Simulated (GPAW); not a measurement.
# SnAu (Yuanjiangite) (P6_3/mmc) in GPAW: equation of state with LDA

Aim: the equation of state of SnAu (Yuanjiangite) with LDA.

All numbers are computed with GPAW 26.7.0; they aren't measurements. Logs are shortened: lines on timing, memory, paths and dates and some standing lists are left out, and cuts for length are marked. The log counts tension as positive stress, the text compression.

## (1) Starting point

It takes space group P6_3/mmc (No. 194, hexagonal). Conventional cell: a = 4.314 Å, b = 4.314 Å, c = 5.512 Å, α = 90.00°, β = 90.00°, γ = 120.00°. Around Au (site symmetry -3m) lie 2 Au at 2.76 Å and 6 Sn at 2.85 Å. Sn (site symmetry -6m2) is surrounded by 6 Au at 2.85 Å.

## (2) Equation of state, LDA

Input file run.py:

```python
from ase.eos import EquationOfState
from ase.io import Trajectory, read
from ase.units import GPa
from gpaw import GPAW, PW, setup_paths

setup_paths.insert(0, '.')

atoms = read('POSCAR')

traj = Trajectory('eos.traj', 'w')
volumes, energies = [], []
for x in [0.94, 0.96, 0.98, 1.0, 1.02, 1.04, 1.06]:
    a = atoms.copy()
    a.set_cell(atoms.cell * x**(1 / 3), scale_atoms=True)
    calc = GPAW(mode=PW(600),
                xc='LDA',
                kpts={'size': (5, 5, 3), 'gamma': True},
                occupations={'name': 'fermi-dirac', 'width': 0.05},
                nbands=43,
                convergence={'density': 1e-05, 'energy': 1e-05},
                maxiter=150,
                txt=f'eos-{x:.2f}.txt')
    a.calc = calc
    energies.append(a.get_potential_energy(force_consistent=True))
    volumes.append(a.get_volume())
    p = -a.get_stress()[:3].mean() / GPa
    calc.write(f'eos-{x:.2f}.gpw')
    traj.write(a)
    print(f'{x:.2f} {volumes[-1]:10.4f} A^3 {energies[-1]:14.6f} eV {p:9.3f} GPa', flush=True)

v0, e0, B = EquationOfState(volumes, energies, eos='birchmurnaghan').fit()
print(f'V0 = {v0:.4f} A^3, E0 = {e0:.6f} eV, B0 = {B / GPa:.2f} GPa')
```

Input file POSCAR:

```
SnAu
1.0
    4.3140000000      0.0000000000      0.0000000000
   -2.1570000000      3.7360335919      0.0000000000
    0.0000000000      0.0000000000      5.5120000000
Au Sn
2 2
Direct
    0.0000000000      0.0000000000      0.5000000000
    0.0000000000      0.0000000000      0.0000000000
    0.6666666667      0.3333333333      0.7500000000
    0.3333333333      0.6666666667      0.2500000000
```

Potentials or basis: PAW data sets generated in the run's folder for this functional, pw.

On the command line:

```sh
> gpaw-setup -f LDA Au Sn
> OMP_NUM_THREADS=1 python run.py
```

The program printed:

```text
__  _  _
 | _ |_)|_||  |
 |__||  | ||/\| - 26.7.0

Input parameters:
  mode=PW(ecut=600.0),
  convergence={'density': 1e-05, 'energy': 1e-05},
  kpts=MonkhorstPack(size=(5, 5, 3), gamma=True),
  maxiter=150,
  nbands=43,
  occupations=Occupations(name='fermi-dirac', width=0.05),
  xc=XC(name='LDA')

Diagonalizing LCAO Hamiltonian
Converting LCAO to pw mode

             Sn

       AuSn

       Au

Atoms  # Å, Bohr magnetons
|   | symbol |         x |        y |        z |    initial magnetic moments |
|---|--------|-----------|----------|----------|-----------------------------|
| 0 |     Au |  0.000000 | 0.000000 | 2.699739 | ( 0.0000,  0.0000,  0.0000) |
| 1 |     Au |  0.000000 | 0.000000 | 0.000000 | ( 0.0000,  0.0000,  0.0000) |
| 2 |     Sn |  2.112967 | 1.219922 | 4.049609 | ( 0.0000,  0.0000,  0.0000) |
| 3 |     Sn | -0.000000 | 2.439844 | 1.349870 | ( 0.0000,  0.0000,  0.0000) |

Unit cell  # Å
| periodic |         x |        y |        z |  lengths |     angles |
|----------|-----------|----------|----------|----------|------------|
|      yes |  4.225934 | 0.000000 | 0.000000 | 4.225934 |  90.000000 |
|      yes | -2.112967 | 3.659767 | 0.000000 | 4.225934 |  90.000000 |
|      yes |  0.000000 | 0.000000 | 5.399479 | 5.399479 | 120.000000 |

Number of symmetries: 12
Symmetry operations  # r_c * U_cc + t_c -> r_c
|    | kind |            matrix            |
|----|------|------------------------------|
|  0 |  σ   |  1, 1, 0,  0,-1, 0,  0, 0, 1 |
|  1 |  S6  |  1, 1, 0, -1, 0, 0,  0, 0,-1 |
|  2 |  E   |  1, 0, 0,  0, 1, 0,  0, 0, 1 |
|  3 |  C2  |  1, 0, 0, -1,-1, 0,  0, 0,-1 |
|  4 |  C2  |  0, 1, 0,  1, 0, 0,  0, 0,-1 |
|  5 |  C3  |  0, 1, 0, -1,-1, 0,  0, 0, 1 |
|  6 |  S6  |  0,-1, 0,  1, 1, 0,  0, 0,-1 |
|  7 |  σ   |  0,-1, 0, -1, 0, 0,  0, 0, 1 |
|  8 |  σ   | -1, 0, 0,  1, 1, 0,  0, 0, 1 |
|  9 |  i   | -1, 0, 0,  0,-1, 0,  0, 0,-1 |
| 10 |  C3  | -1,-1, 0,  1, 0, 0,  0, 0, 1 |
| 11 |  C2  | -1,-1, 0,  0, 1, 0,  0, 0,-1 |

BZ-sampling:
  Number of BZ points: 75
  Number of IBZ points: 12

  Monkhorst-Pack size: [5, 5, 3]
  Monkhorst-Pack shift: [0, 0, 0]

K-points  # in reciprocal-cell coordinates
|     |                                coordinates |     weight |
|-----|--------------------------------------------|------------|
|   0 | (  0.00000000,   0.00000000,   0.00000000) | 0.01333333 |
|   1 | (  0.00000000,   0.00000000,   0.33333333) | 0.02666667 |
|   2 | (  0.20000000,   0.00000000,  -0.33333333) | 0.08000000 |
|   3 | (  0.20000000,   0.00000000,   0.00000000) | 0.08000000 |
|   4 | (  0.20000000,   0.00000000,   0.33333333) | 0.08000000 |
|   5 | (  0.40000000,  -0.20000000,   0.00000000) | 0.08000000 |
|   6 | (  0.40000000,  -0.20000000,   0.33333333) | 0.16000000 |
|   7 | (  0.40000000,   0.00000000,  -0.33333333) | 0.08000000 |
|   8 | (  0.40000000,   0.00000000,   0.00000000) | 0.08000000 |
|   9 | (  0.40000000,   0.00000000,   0.33333333) | 0.08000000 |
| ... |                                            |            |
|  11 | (  0.40000000,   0.40000000,   0.33333333) | 0.16000000 |

Plane wave coefficients: 2824
Cutoff: 600.0 eV

Spin-components: 1 (collinear spins)
Bands:           43
Projectors:      24
Spin-degeneracy: 2
Datatype:        complex128

Parallelization:
  kpt:    1
  domain: 1
  band:   1

Density:
  Valence electrons: 50.0
  Components: 1
  Grid points: [24 24 32]
  Charge: 0.0  # |e|

Potential:
  Grid points: [24 24 32]

species:
  Au:
    name:    Gold
    Z:       79.0
    valence: 11
    core:    68
    charge:  0.0  # [|e|]
    compensation charges:
      type: gauss
      rc: 0.42  # [Å]
      lmax: 2
    cutoffs:
      filter: 2.33  # [Å]
      core: 2.81  # [Å]
    projectors
    | kind |    occ | energy [eV] | rcut [Å] |
    |------|--------|-------------|----------|
    |   6s |  1.000 |      -6.048 |    1.323 |
    |   6p |  0.000 |      -0.888 |    1.323 |
    |   5d | 10.000 |      -7.129 |    1.323 |
    |    s |        |      21.164 |    1.323 |
    |    p |        |      26.324 |    1.323 |
    |    d |        |      20.082 |    1.323 |

    Using partial waves for Au as LCAO basis

  Sn:
    name:    Tin
    Z:       50.0
    valence: 14
    core:    36
    charge:  0.0  # [|e|]
    compensation charges:
      type: gauss
      rc: 0.38  # [Å]
      lmax: 2
    cutoffs:
      filter: 2.23  # [Å]
      core: 2.35  # [Å]
    projectors
    | kind |    occ | energy [eV] | rcut [Å] |
    |------|--------|-------------|----------|
    |   5s |  2.000 |     -10.799 |    1.201 |
    |   5p |  2.000 |      -3.869 |    1.270 |
    |   4d | 10.000 |     -25.910 |    1.185 |
    |    s |        |      16.413 |    1.201 |
    |    p |        |      23.342 |    1.270 |
    |    d |        |       1.302 |    1.185 |

    Using partial waves for Sn as LCAO basis

Reference energy: -1368358.319462  # eV

eigensolver:
  PPCG
  Converge bands: occupied
  niter=2

density mixing:
  MSR1-Mixer
  Pratt-step length: 0.05
  Maximum mixing coefficient: 0.75
  Old densities: 10
  SVD Regularization: 0.005
  Good broyden scale: 1.0
  Trust region scale: 1.0
  Backstep threshold: 4.0
  History deletion threshold: 6.0
  Fourier metric: weight=20.0, sigma=0.015

occupation numbers:
  Fermi-Dirac:
    width: 0.0500  # eV

poisson solver:
  ecut: 4800.0  # eV

xc functional:
  name: None

convergence criteria:
- Maximum integral of absolute [dens]ity change: 1e-05 electrons / valence electron
- Maximum [total energy] change in last 3 cyles: 1e-05 eV / valence electron
- Maximum integral of absolute [eigenst]ate change: 4e-08 eV^2 / valence electron
maximum number of iterations: 150

SCF iterations
|iter     | |      energy | eigst |  dens |
|---------|-|-------------|-------|-------|
|iter:   1| |  -20.480940 | +0.35 |       |
|iter:   2| |  -20.226817 | -1.53 | -1.19 |
|iter:   3| |  -19.298940 | -1.16 | -1.22 |
|iter:   4| |  -18.978237 | -2.19 | -1.65 |
|iter:   5| |  -18.968550 | -3.41 | -2.35 |
|iter:   6| |  -18.968198 | -4.63 | -2.89 |
|iter:   7| |  -18.968110c| -5.35 | -3.29 |
|iter:   8| |  -18.968102c| -5.99 | -3.66 |
|iter:   9| |  -18.968098c| -7.15 | -4.33 |
|iter:  10| |  -18.968097c| -7.72c| -4.81 |
|iter:  11| |  -18.968096c| -8.19c| -5.27c|

Converged in 11 steps
Energy contributions relative to reference atoms: (reference = -1368358.319462)

Energy contributions:
  Kinetic:           5.286177
  Coulomb:          -5.234283
  Zero:              0.271485
  External:          0.000000
  Xc:              -19.283661
  Entropy:          -0.015629
  Spinorbit:         0.000000
  ----------------------------
  Free energy:     -18.975911
  Extrapolated:    -18.968096

dipole moment: (-14.742652, -25.535022, -18.836708)  # |e|*Ang

Fermi level: 8.796
Eigenvalues  # (at kpt = [0.000, 0.000, 0.000])
| band index |      eig [eV] | occ [0-2] |
|------------|---------------|-----------|
|          0 |       -12.640 |     2.000 |
|        ... |               |           |
|         15 |         2.253 |     2.000 |
|         16 |         3.084 |     2.000 |
|         17 |         3.084 |     2.000 |
|         18 |         3.882 |     2.000 |
|         19 |         3.882 |     2.000 |
|         20 |         4.945 |     2.000 |
[... 8 lines left out ...]
|         29 |        13.334 |     0.000 |
|         30 |        15.060 |     0.000 |
|        ... |               |           |
|         42 |        23.957 |     0.000 |

No gap
No difference between direct/indirect transitions

Stress tensor  # eV/Ang^3
|         x |         y |         z |
|-----------|-----------|-----------|
| -0.037407 |  0.000000 |  0.000000 |
|  0.000000 | -0.037407 | -0.000000 |
|  0.000000 | -0.000000 | -0.045579 |

# Writing to eos-0.94.gpw (mode='')
```

It took 2.8 min on 1 thread of Arm Neoverse V2, shared host; peak memory 0.41 GiB.

Results:

- Equilibrium volume: 22.07 Å³/atom
- Bulk modulus at fixed shape and positions: 102 GPa
- Pressure derivative of the bulk modulus: 4.9

Energy against volume, from the lowest point:
```csv
volume (Å³/atom),energy (meV/atom)
20.877,22.50
21.321,8.32
21.765,1.08
22.210,0.00
22.654,4.42
23.098,13.71
23.542,27.29
```

Caveat: the k mesh is coarse (spacing up to 0.38 Å⁻¹), so the values aren't converged; with these Cu and Au data sets, volumes or pressures lay over 1.5 % or 2 GPa off other programs in two to four cells of ten; the cell was scaled at fixed shape and fractional positions, which overstates the stiffness of a crystal with free parameters, most of all of layers and chains.
